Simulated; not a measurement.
**How FeSe2 converges under other mixers and occupations**

Which SCF settings change the result for FeSe2, and which only the effort? The default run comes first. System: FeSe2, its deposited structure (space group Pnnm); the cell holds 6 atoms. Source: COD entry 9012551.

Method: DFT PBE, PAW, plane waves, scalar-relativistic.

## (1) The starting structure

Symmetry: Pnnm, No. 58, orthorhombic system. The conventional cell has a = 4.800 Å, b = 5.782 Å, c = 3.583 Å, α = 90.00°, β = 90.00°, γ = 90.00°. Fe (site symmetry 2/m) has 6 Se at 2.37 to 2.38 Å as nearest neighbours. Se (site symmetry m) has 3 Fe at 2.37 to 2.38 Å and 1 Se at 2.54 Å as nearest neighbours.

As a file:

```
Fe Se
1.0
     4.80020    0.00000    0.00000
     0.00000    5.78230    0.00000
     0.00000    0.00000    3.58340
Fe Se
2 4
Direct
  0.00000 0.00000 0.00000
  0.50000 0.50000 0.50000
  0.21270 0.37010 0.00000
  0.78730 0.62990 0.00000
  0.71270 0.12990 0.50000
  0.28730 0.87010 0.50000
```

In tables a label like Se6 counts atoms in the order of input.yaml; a structure file may count by element.

After the default run come: Broyden, β 0.3, preconditioner Resta; Broyden, β 0.7, history 2, no preconditioner; MSR1 mixing, preconditioner Kerker; 1 band beyond the filled ones; k-point mesh 3x2x3; fixed occupations; Fermi–Dirac width 0.001 eV, no switch to direct minimisation; Fermi–Dirac width 0.003 eV, no switch to direct minimisation.

The search for lower states is off throughout, and inputs that name a mixer don't switch to direct minimisation unless they say so. Spin polarisation is off.

## (2) Default SCF settings

Input file input.yaml:

```yaml
crystal:
  lattice:
    - [4.8002, 0.0, 0.0]
    - [0.0, 5.7823, 0.0]
    - [0.0, 0.0, 3.5834]
  atoms:
    - { symbol: Fe, position: [0.0, 0.0, 0.0] }
    - { symbol: Fe, position: [0.5, 0.5, 0.5] }
    - { symbol: Se, position: [0.2127, 0.3701, 0.0] }
    - { symbol: Se, position: [0.7873, 0.6299, 0.0] }
    - { symbol: Se, position: [0.7127, 0.1299, 0.5] }
    - { symbol: Se, position: [0.2873, 0.8701, 0.5] }
hamiltonian:
  xc: pbe
  pseudopotentials: { kind: paw }
basis:
  ecutwfc: 420
kpoints:
  mp_grid: { grid: [5, 4, 6] }
scf:
  occupations: { method: gaussian, width: 0.03 }
  lower_state_search: "off"
output:
  forces: true
  stress: true
  write_density: true
  write_potential: true
  elf: true
  volumetric_format: npy
```

On the command line:

```console
dft run input.yaml --threads 2 --pin off --max-ram 5120MiB --backend cpu --events-out ev --progress --plain --runs-dir out
```

The log of the run:

```text
Engine: dft, x86_64-unknown-linux-gnu
Pseudopotentials: kind: paw
Pseudopotential: Fe, paw, valence charge 16, recommended cutoff 420 eV (normal), Fe.paw
Pseudopotential: Se, paw, valence charge 16, recommended cutoff 420 eV (normal), Se.paw
Functional definition: PBE
  parameter kappa = 0.804
  parameter beta = 0.06672455060314922
  exchange = pbe_x(kappa = kappa, mu = beta*pi^2/3)
  correlation = pbe_c(beta = beta)
Crystal: 6 atoms, lattice volume = 99.462 Å³
Basis set: ecut = 420 eV, 1925 PW (Γ), exchange–correlation on 72×80×48 points (8 copies of the dense FFT grid, shifted against one another)
Bands: 58, of which v1, the nominal top of the filled ones, is band 48 counted from 1 (47 counted from 0)
Symmetry: 8 space group operations
Space group: Pnnm (ITA 58), of the structure as read, at distance tolerance 4.6e-5 Å
k-points: 36 of 120
Non-local potential: Fe, projectors of the file, l = 0: 3, l = 1: 2, l = 2: 3, l = 3: 1
Non-local potential: Se, projectors of the file, l = 0: 2, l = 1: 2, l = 2: 3, l = 3: 1
PAW form: soft (Blöchl's): semilocal exchange-correlation on the pseudo side does not see the compensation charge
PAW one-centre angular grid: Fe, 590 points (default); XC on 64 Gauss nodes
PAW one-centre angular grid: Se, 590 points (default); XC on 64 Gauss nodes
Initial density: superposition of atomic densities (neutral atoms: chi_scale 0, normalization atom), corrected by the library's trained network
Initial wavefunctions: pseudopotential atomic-orbital guess
Functional: x = pbe(κ = 0.804, μ = 0.2195149727645171), c = pbe(β = 0.06672455060314922)
SCF iter   1: F=—  HF=-30839.410626 eV  |F-HF|=—  |Δ(HF+E_count)|=         —  Δρ=5.82e-3  dr2=8.76e-3  ethr=1.77e-3  ⟨swp⟩=6.0  Hψ=7146  notcnv=0  defer=5
preconditioner: auto → Resta (q_TF=auto, 2.712 Å⁻¹)  ε∞=8.1  [insulator: Δε(μ)=0.347 eV  Ē_g=8.842 eV  σ=0.030 eV  W_gap=1.00  n_scr=34 (ndim 8)  ℏωp=23.5 eV  f_vac=0.010  D(μ)=0.00/eV (n_scr^D=0)  ε∞_Penn≈8.1]
SCF iter   2: F=—  HF=-30839.409730 eV  |F-HF|=—  |Δ(HF+E_count)|=   8.97e-4  Δρ=3.37e-3  dr2=6.74e-3  ethr=9.13e-6  ⟨swp⟩=2.0  Hψ=4071  notcnv=0  defer=113
SCF iter   3: F=—  HF=-30839.411887 eV  |F-HF|=—  |Δ(HF+E_count)|=   2.16e-3  Δρ=5.64e-3  dr2=2.87e-2  ethr=7.02e-6  ⟨swp⟩=2.2  Hψ=3833  notcnv=0  defer=113  recentre
SCF iter   4: F=—  HF=-30839.409278 eV  |F-HF|=—  |Δ(HF+E_count)|=   2.61e-3  Δρ=6.56e-4  dr2=1.55e-4  ethr=7.02e-6  ⟨swp⟩=2.0  Hψ=2564  notcnv=0  defer=113
SCF iter   5: F=—  HF=-30839.409307 eV  |F-HF|=—  |Δ(HF+E_count)|=   2.86e-5  Δρ=9.22e-5  dr2=5.23e-6  ethr=1.62e-7  ⟨swp⟩=2.0  Hψ=2636  notcnv=0  defer=113
SCF iter   6: F=—  HF=-30839.409209 eV  |F-HF|=—  |Δ(HF+E_count)|=   9.76e-5  Δρ=3.85e-5  dr2=1.01e-6  ethr=5.45e-9  ⟨swp⟩=2.0  Hψ=3226  notcnv=0  defer=113
SCF iter   7: F=-30839.409210 eV  HF=-30839.409210 eV  |F-HF|=8.54e-9  |Δ(HF+E_count)|=   6.19e-7  Δρ=9.78e-6  dr2=8.88e-8  ethr=1.04e-10  ⟨swp⟩=11.6  Hψ=16086  notcnv=0
SCF 1 converged in 7 iterations: F = -30839.409210 eV  dr2 = 8.88e-8
SCF converged after 7 iterations
Free energy (F): -30839.409210 eV
Harris-Foulkes:  -30839.409210 eV  (|F-HF|=8.54e-9)
Internal energy: -30839.409210 eV  (E = F + TS)
E sigma→0 (E₀):  -30839.409210 eV
Fermi energy:    13.808886 eV
--- Per-component energies (eV) ---
  E_band       = -1811.497823
  E_kinetic    = 1186.318873
  E_local      = -13362.223092  (includes V_loc(G=0)·N_el)
  E_nonlocal   = -1944.912885
  E_hartree    = 6368.353661
  E_xc         = -655.887673
  E_vxc        = -701.317031  (∫ρ·V_xc dr)
  E_paw        = -10379.950879  (= ΣΔE_a)
  E_vpaw       = 273.912244  (= ΣTr[D̂ρ^β])
  E_aug_tail   = -0.000544  (compensation charges beyond the density's cutoff)
  E_ewald      = -12051.106671
  E_smearing   = -0.000000  (= −TS)
  E_closure    = -0.000000  (closes the sum)
  Σ components = -30839.409210   (vs F -30839.409210, Δ=0.00e0)
--- Forces (eV/Å), atoms counted from 1 ---
  atom   1  Fe     0.00000000     0.00000000     0.00000000
  atom   2  Fe     0.00000000     0.00000000     0.00000000
  atom   3  Se     0.28322179    -0.15639830     0.00000000
  atom   4  Se    -0.28322179     0.15639830     0.00000000
  atom   5  Se     0.28322179     0.15639830     0.00000000
  atom   6  Se    -0.28322179    -0.15639830     0.00000000
  max |Σ_I F_I| component: 1.11e-16 eV/Å
--- Stress (GPa, compression-positive) ---
        0.632484       0.000000       0.000000
        0.000000       0.144841       0.000000
        0.000000       0.000000       0.401919
  P = ⅓ Tr σ = 0.3931 GPa (3.931 kbar)
--- Band table (eV; the first three rows and the last of 36) ---
  k-point 0: bands = ["-72.9331", "-72.9331", "-39.1236", "-39.1230", "-39.0181", "-39.0178", "-38.9651", "-38.9645", "-34.9014", "-34.9004", "-34.8606", "-34.8592", "-34.8590", "-34.8568", "-34.8488", "-34.8476", "-34.8385", "-34.8354", "-34.8265", "-34.8255", "-34.7410", "-34.7408", "-34.7396", "-34.7394", "-34.7376", "-34.7367", "-34.7351", "-34.7351", "-2.5553", "-0.3617", "0.7621", "1.3074", "6.5347", "7.8014", "8.8438", "8.9637", "10.0344", "10.1697", "10.3256", "10.4919", "10.5526", "12.3482", "12.6023", "12.7466", "12.7591", "12.7841", "12.8238", "13.1652", "14.4756", "14.7918", "16.1777", "16.3571", "16.6568", "16.8473", "18.5397", "18.8101", "20.3392", "20.4962"]
  k-point 1: bands = ["-72.9331", "-72.9330", "-39.1235", "-39.1230", "-39.0181", "-39.0179", "-38.9661", "-38.9655", "-34.9011", "-34.9003", "-34.8606", "-34.8593", "-34.8589", "-34.8571", "-34.8486", "-34.8475", "-34.8385", "-34.8359", "-34.8263", "-34.8255", "-34.7405", "-34.7404", "-34.7394", "-34.7392", "-34.7383", "-34.7375", "-34.7349", "-34.7348", "-2.3395", "-0.3588", "0.8647", "1.3445", "6.8127", "7.7975", "8.7590", "8.9122", "9.2063", "10.0339", "10.1237", "10.5233", "10.8423", "11.1952", "12.2704", "12.6201", "12.6754", "12.7074", "13.3372", "13.4347", "14.5952", "14.8438", "15.3779", "16.0209", "16.3451", "16.3731", "19.4961", "19.6120", "19.6871", "21.6826"]
  k-point 2: bands = ["-72.9330", "-72.9329", "-39.1232", "-39.1229", "-39.0180", "-39.0179", "-38.9679", "-38.9676", "-34.9006", "-34.9001", "-34.8604", "-34.8596", "-34.8587", "-34.8577", "-34.8481", "-34.8475", "-34.8384", "-34.8369", "-34.8259", "-34.8254", "-34.7397", "-34.7396", "-34.7394", "-34.7391", "-34.7389", "-34.7389", "-34.7347", "-34.7345", "-1.7555", "-0.5039", "1.1086", "1.3954", "7.3296", "7.6278", "8.5239", "8.5557", "9.0824", "9.3273", "9.4682", "10.2525", "10.4578", "11.3209", "12.1094", "12.1688", "12.6121", "12.8193", "13.2976", "13.3653", "14.4404", "14.7697", "14.9751", "15.3839", "15.3866", "16.0673", "18.6311", "20.0567", "21.1135", "21.8524"]
  k-point 35: bands = ["-72.9329", "-72.9329", "-39.1230", "-39.1230", "-39.0180", "-39.0180", "-38.9687", "-38.9687", "-34.9002", "-34.9002", "-34.8601", "-34.8601", "-34.8593", "-34.8593", "-34.8466", "-34.8466", "-34.8373", "-34.8373", "-34.8262", "-34.8262", "-34.7412", "-34.7412", "-34.7378", "-34.7378", "-34.7375", "-34.7375", "-34.7358", "-34.7358", "-0.5672", "-0.5672", "0.7379", "0.7379", "6.7243", "6.7243", "7.4490", "7.4490", "10.1718", "10.1718", "10.5647", "10.5647", "11.1817", "11.1817", "12.2585", "12.2585", "12.9405", "12.9405", "13.1344", "13.1344", "14.6676", "14.6676", "15.2663", "15.2663", "15.8980", "15.8980", "19.4326", "19.4326", "19.8090", "19.8090"]
```

Wall time 7.5 s (2 threads of AMD EPYC 7R13 (Zen 3), shared host); peak memory 0.55 GiB.

With the default settings (MSR1 mixing, preconditioner Resta) the run converges in 7 iterations, with a gap of 0.33 eV on the k-mesh.

Density in a lattice plane of the grid's cell (edges 4.80 and 5.78 Å, at 0.000 of the third edge), which holds Fe and Se.

Ten even steps from ' ' (0.04 e/Å³) to '@' (36.98 e/Å³):
```
++--..                              ..--
....                                    
                                        
                                        
                                        
                            ..::--..    
                            ::##@@==..  
                            ::**%%==..  
                              ..::..    
                                        
      ..::..                            
    ..==%%**::                          
    ..==@@##::                          
      ..--::..                          
                                        
                                        
                                        
..                                    ..
++--..                              ..--
@@**::                              ::**
```
Columns run along the first of these edges and rows up along the second, over one cell in 20 and 20 even steps from the bottom left corner. Atoms in the plane (fractional): Fe at (0.00, 0.00), Se at (0.21, 0.37), Se at (0.79, 0.63).

ELF in the same plane.

Ten even steps from ' ' (0.02) to '@' (0.89):
```
%%##++--........          ....::..--++##
==++--::........          ..::::::..::--
..::::........          ..--++**++--::..
--::........          ..--++##%%%%%%##==
**--....            ..--++####%%%%@@@@%%
##==..              ::==**##**++++**%%%%
##==..            ..::++####==::..--**%%
##++--::----::......::++####++::..--**##
##************==::..::==##%%##**++**##%%
################++::..::++##############
##%%##**++**##%%##==::..::==************
####**--..::++####++::......::----::--++
##%%**--..::==####++::..            ..==
##%%%%**++++**##**==::              ..==
**%%@@@@%%%%####++--..            ....--
--==##%%%%%%##++--..          ........::
....::--++**++--..          ........::::
==--::..::::::..          ........::--++
%%##++--..::....          ........--++##
@@@@**==::......          ......::==**@@
```
Columns run along the first of these edges and rows up along the second, over one cell in 20 and 20 even steps from the bottom left corner. Atoms in the plane (fractional): Fe at (0.00, 0.00), Se at (0.21, 0.37), Se at (0.79, 0.63).

Both are smooth fields of the valence electrons: close to the nuclei they are not physical.

Maxima of ELF outside the ion cores: 0.84 on the Se–Fe line, 0.9 Å from Se; 0.74 in the shell around Se, 0.8 Å from Se.

## (3) Broyden, β 0.3, preconditioner Resta

input.yaml, as its differences from that of step 2:

```diff
@@ -22,2 +22,5 @@
   lower_state_search: "off"
+  algorithm: density_mixing
+  max_iter: 100
+  mixing: { algorithm: broyden, beta: 0.3, preconditioner: resta }
 output:
@@ -25,5 +28 @@
   stress: true
-  write_density: true
-  write_potential: true
-  elf: true
-  volumetric_format: npy
```

On the command line:

```console
dft run input.yaml --threads 2 --pin off --max-ram 5120MiB --backend cpu --events-out ev --progress --plain --runs-dir out
```

The log of the run:

```text
[... 11 lines as in an earlier run ...]
Bands: 54, of which v1, the nominal top of the filled ones, is band 48 counted from 1 (47 counted from 0)
[... 11 lines as in an earlier run ...]
SCF iter   1: F=—  HF=-30839.410411 eV  |F-HF|=—  |Δ(HF+E_count)|=         —  Δρ=5.82e-3  dr2=8.77e-3  ethr=1.77e-3  ⟨swp⟩=6.1  Hψ=6654  notcnv=0
preconditioner: resta → Resta (q_TF=auto, 2.712 Å⁻¹)  ε∞=12.8, the Penn estimate 12.805635591343723  [insulator: Δε(μ)=0.347 eV  Ē_g=6.854 eV  σ=0.030 eV  W_gap=1.00  ℏωp=23.5 eV]
SCF iter   2: F=—  HF=-30839.409732 eV  |F-HF|=—  |Δ(HF+E_count)|=   6.79e-4  Δρ=3.82e-3  dr2=4.24e-3  ethr=9.13e-6  ⟨swp⟩=2.1  Hψ=3726  notcnv=0  defer=28  κ⁻¹=1.0e0(r=1)
SCF iter   3: F=—  HF=-30839.409292 eV  |F-HF|=—  |Δ(HF+E_count)|=   4.40e-4  Δρ=2.65e-3  dr2=2.08e-3  ethr=4.42e-6  ⟨swp⟩=2.0  Hψ=2345  notcnv=0  defer=28  κ⁻¹=1.7e-1(r=2)
SCF iter   4: F=—  HF=-30839.409195 eV  |F-HF|=—  |Δ(HF+E_count)|=   9.65e-5  Δρ=8.03e-4  dr2=2.32e-4  ethr=2.17e-6  ⟨swp⟩=2.1  Hψ=2462  notcnv=0  defer=28  κ⁻¹=5.4e-3(r=3)
SCF iter   5: F=—  HF=-30839.409206 eV  |F-HF|=—  |Δ(HF+E_count)|=   1.13e-5  Δρ=2.34e-4  dr2=2.75e-5  ethr=2.41e-7  ⟨swp⟩=2.0  Hψ=2484  notcnv=0  defer=28  κ⁻¹=1.8e-3(r=4)
SCF iter   6: F=—  HF=-30839.409208 eV  |F-HF|=—  |Δ(HF+E_count)|=   1.29e-6  Δρ=1.15e-4  dr2=4.45e-6  ethr=2.86e-8  ⟨swp⟩=2.0  Hψ=2520  notcnv=0  defer=30  κ⁻¹=5.4e-5(r=5)
SCF iter   7: F=—  HF=-30839.409210 eV  |F-HF|=—  |Δ(HF+E_count)|=   2.31e-6  Δρ=2.43e-5  dr2=3.85e-7  ethr=4.64e-9  ⟨swp⟩=2.5  Hψ=3319  notcnv=0  defer=30  κ⁻¹=8.2e-7(r=6)
SCF iter   8: F=-30839.409210 eV  HF=-30839.409210 eV  |F-HF|=3.19e-8  |Δ(HF+E_count)|=   5.37e-8  Δρ=1.29e-5  dr2=8.96e-8  ethr=1.04e-10  ⟨swp⟩=5.0  Hψ=8101  notcnv=0
SCF 1 converged in 8 iterations: F = -30839.409210 eV  dr2 = 8.96e-8
SCF converged after 8 iterations
Stability not checked: this state was not tested for a lower state beside it, because the mixer in use, unlike msr1, does not test its closes by its own steps (another_mixer; see scf.mixing.algorithm and scf.lower_state_search)
Free energy (F): -30839.409210 eV
Harris-Foulkes:  -30839.409210 eV  (|F-HF|=3.19e-8)
Internal energy: -30839.409210 eV  (E = F + TS)
E sigma→0 (E₀):  -30839.409210 eV
Fermi energy:    13.808876 eV
[... 28 lines left out: energy terms, forces, stress ...]
```

Run time: 5.4 s. Hardware: 2 threads of AMD EPYC 7R13 (Zen 3), shared host; peak memory 0.52 GiB.

It takes 8 iterations (default 7). Against the default run: the same free energy.

## (4) Broyden, β 0.7, history 2, no preconditioner

input.yaml, as its differences from that of step 3:

```diff
@@ -24,3 +24,3 @@
   max_iter: 100
-  mixing: { algorithm: broyden, beta: 0.3, preconditioner: resta }
+  mixing: { algorithm: broyden, ndim: 2, beta: 0.7, preconditioner: none }
 output:
```

On the command line:

```console
dft run input.yaml --threads 2 --pin off --max-ram 5120MiB --backend cpu --events-out ev --progress --plain --runs-dir out
```

The log of the run:

```text
[... 23 lines as in an earlier run ...]
SCF iter   1: F=—  HF=-30839.410411 eV  |F-HF|=—  |Δ(HF+E_count)|=         —  Δρ=5.82e-3  dr2=8.77e-3  ethr=1.77e-3  ⟨swp⟩=6.1  Hψ=6654  notcnv=0
SCF iter   2: F=—  HF=-30839.413766 eV  |F-HF|=—  |Δ(HF+E_count)|=   3.36e-3  Δρ=7.27e-3  dr2=5.18e-2  ethr=9.13e-6  ⟨swp⟩=2.0  Hψ=4185  notcnv=0  defer=63  κ⁻¹=1.0e0(r=1)
SCF iter   3: F=—  HF=-30839.411164 eV  |F-HF|=—  |Δ(HF+E_count)|=   2.60e-3  Δρ=4.82e-3  dr2=2.28e-2  ethr=9.13e-6  ⟨swp⟩=2.6  Hψ=3804  notcnv=0  defer=63  κ⁻¹=2.6e-2(r=2)
SCF iter   4: F=—  HF=-30839.409189 eV  |F-HF|=—  |Δ(HF+E_count)|=   1.97e-3  Δρ=3.98e-4  dr2=3.55e-5  ethr=9.13e-6  ⟨swp⟩=2.1  Hψ=2454  notcnv=0  defer=63  κ⁻¹=1.9e-3(r=2)
SCF iter   5: F=—  HF=-30839.409208 eV  |F-HF|=—  |Δ(HF+E_count)|=   1.90e-5  Δρ=1.25e-4  dr2=5.24e-6  ethr=3.69e-8  ⟨swp⟩=2.0  Hψ=3588  notcnv=0  defer=63  κ⁻¹=9.8e-4(r=2)
SCF iter   6: F=—  HF=-30839.409210 eV  |F-HF|=—  |Δ(HF+E_count)|=   1.69e-6  Δρ=4.63e-5  dr2=1.40e-6  ethr=5.45e-9  ⟨swp⟩=2.0  Hψ=2551  notcnv=0  defer=63  κ⁻¹=4.0e-1(r=2)
SCF iter   7: F=—  HF=-30839.409210 eV  |F-HF|=—  |Δ(HF+E_count)|=   3.85e-7  Δρ=6.85e-5  dr2=4.84e-6  ethr=1.46e-9  ⟨swp⟩=2.0  Hψ=3349  notcnv=0  defer=63  κ⁻¹=9.0e-2(r=2)
SCF iter   8: F=-30839.409210 eV  HF=-30839.409210 eV  |F-HF|=1.84e-8  |Δ(HF+E_count)|=   4.04e-7  Δρ=7.58e-6  dr2=4.42e-8  ethr=1.04e-10  ⟨swp⟩=3.3  Hψ=8017  notcnv=0
SCF 1 converged in 8 iterations: F = -30839.409210 eV  dr2 = 4.42e-8
SCF converged after 8 iterations
[... 1 line as in an earlier run ...]
Free energy (F): -30839.409210 eV
Harris-Foulkes:  -30839.409210 eV  (|F-HF|=1.84e-8)
Internal energy: -30839.409210 eV  (E = F + TS)
E sigma→0 (E₀):  -30839.409210 eV
Fermi energy:    13.808833 eV
[... 28 lines left out: energy terms, forces, stress ...]
```

Wall time 7 s (2 threads of AMD EPYC 7R13 (Zen 3), shared host); peak memory 0.5 GiB.

8 iterations against 7; the same free energy.

## (5) MSR1 mixing, preconditioner Kerker

input.yaml, as its differences from that of step 4:

```diff
@@ -24,3 +24,3 @@
   max_iter: 100
-  mixing: { algorithm: broyden, ndim: 2, beta: 0.7, preconditioner: none }
+  mixing: { algorithm: msr1, preconditioner: kerker }
 output:
```

On the command line:

```console
dft run input.yaml --threads 2 --pin off --max-ram 5120MiB --backend cpu --events-out ev --progress --plain --runs-dir out
```

The log of the run:

```text
[... 23 lines as in an earlier run ...]
SCF iter   1: F=—  HF=-30839.410502 eV  |F-HF|=—  |Δ(HF+E_count)|=         —  Δρ=5.82e-3  dr2=8.77e-3  ethr=1.77e-3  ⟨swp⟩=6.1  Hψ=6654  notcnv=0
SCF iter   2: F=—  HF=-30839.409649 eV  |F-HF|=—  |Δ(HF+E_count)|=   8.52e-4  Δρ=3.21e-3  dr2=5.51e-3  ethr=9.13e-6  ⟨swp⟩=2.0  Hψ=3893  notcnv=0  defer=61
SCF iter   3: F=—  HF=-30839.410574 eV  |F-HF|=—  |Δ(HF+E_count)|=   9.25e-4  Δρ=4.08e-3  dr2=1.41e-2  ethr=5.73e-6  ⟨swp⟩=2.1  Hψ=3695  notcnv=0  defer=61  recentre
SCF iter   4: F=—  HF=-30839.409297 eV  |F-HF|=—  |Δ(HF+E_count)|=   1.28e-3  Δρ=6.67e-4  dr2=2.54e-4  ethr=5.73e-6  ⟨swp⟩=2.1  Hψ=2469  notcnv=0  defer=61
SCF iter   5: F=—  HF=-30839.409311 eV  |F-HF|=—  |Δ(HF+E_count)|=   1.36e-5  Δρ=1.44e-4  dr2=1.93e-5  ethr=2.64e-7  ⟨swp⟩=2.0  Hψ=2505  notcnv=0  defer=61
SCF iter   6: F=—  HF=-30839.409210 eV  |F-HF|=—  |Δ(HF+E_count)|=   1.01e-4  Δρ=7.44e-5  dr2=5.31e-6  ethr=2.01e-8  ⟨swp⟩=2.0  Hψ=2605  notcnv=0  defer=61
SCF iter   7: F=—  HF=-30839.409210 eV  |F-HF|=—  |Δ(HF+E_count)|=   9.11e-8  Δρ=4.51e-5  dr2=1.95e-6  ethr=5.54e-9  ⟨swp⟩=2.4  Hψ=2924  notcnv=0  defer=61
SCF iter   8: F=-30839.409210 eV  HF=-30839.409210 eV  |F-HF|=6.25e-9  |Δ(HF+E_count)|=   1.18e-7  Δρ=8.92e-6  dr2=8.93e-8  ethr=1.04e-10  ⟨swp⟩=3.9  Hψ=8625  notcnv=0
SCF 1 converged in 8 iterations: F = -30839.409210 eV  dr2 = 8.93e-8
SCF converged after 8 iterations
Free energy (F): -30839.409210 eV
Harris-Foulkes:  -30839.409210 eV  (|F-HF|=6.25e-9)
Internal energy: -30839.409210 eV  (E = F + TS)
E sigma→0 (E₀):  -30839.409210 eV
Fermi energy:    13.808826 eV
[... 28 lines left out: energy terms, forces, stress ...]
```

Run time: 7.4 s. Hardware: 2 threads of AMD EPYC 7R13 (Zen 3), shared host; peak memory 0.51 GiB.

It takes 8 iterations (default 7). Against the default run: the same free energy.

[end of part 1 of 2]
